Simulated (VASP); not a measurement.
Wanted: the native input for a VASP 6.6.1 run.

```
Task                   : single point
Functional             : PBE
Potentials or basis    : VASP PAW PBE potentials, release 64 (Cs_sv, H)
Cutoff                 : 520 eV
k mesh                 : 6 × 6 × 6
Occupations            : gaussian, width 0.02 eV
Spin                   : no spin polarisation
Dipole correction      : no
Further INCAR settings : ALGO = Normal; EDIFF = 1e-06; NBANDS = 12
```

The structure of CsH lies in POSCAR:

```
CsH
1.0
    3.7495697257      0.0000000000      0.0000000000
    0.0000000000      3.7495697257      0.0000000000
    0.0000000000      0.0000000000      3.7495697257
Cs H
1 1
Direct
    0.0000000000      0.0000000000      0.0000000000
    0.5000000000      0.5000000000      0.5000000000
```

The cell comes from a database or a generator and needn't be the stable form of this composition.

The cell isn't the ideal one: Na replaced by Cs, lengths x 1.238, strained and moved within the space group.

One way to write it, as run:

INCAR

```
SYSTEM = CsH
PREC = Accurate ; ENCUT = 520
EDIFF = 1E-6 ; ISMEAR = 0
SIGMA = 0.02 ; LREAL = .FALSE.
LASPH = .TRUE. ; NELM = 100
ALGO = Normal ; ISIF = 2
LWAVE = .FALSE. ; LCHARG = .FALSE.
GGA = PE ; NBANDS = 12
```

KPOINTS

```
Automatic mesh
0
G
  6 6 6
  0 0 0
```

Potentials or basis: VASP PAW PBE potentials, release 64 (Cs_sv, H).

The run is started by

```bash
$ cat potpaw_PBE.64/Cs_sv/POTCAR potpaw_PBE.64/H/POTCAR > POTCAR
$ mpirun -np 1 vasp_std > vasp.out
```

It gave:

| Quantity | Value |
| --- | --- |
| Pressure | 1.2 GPa |
| Band gap on the k mesh | 2.69 eV, direct |

Caveat: spin-orbit coupling is left out, which moves the levels of the heavy elements.

Run time: 6.5 s on 1 thread of AMD EPYC 9R45 (Zen 5) (shared host), peak memory 0.12 GiB.
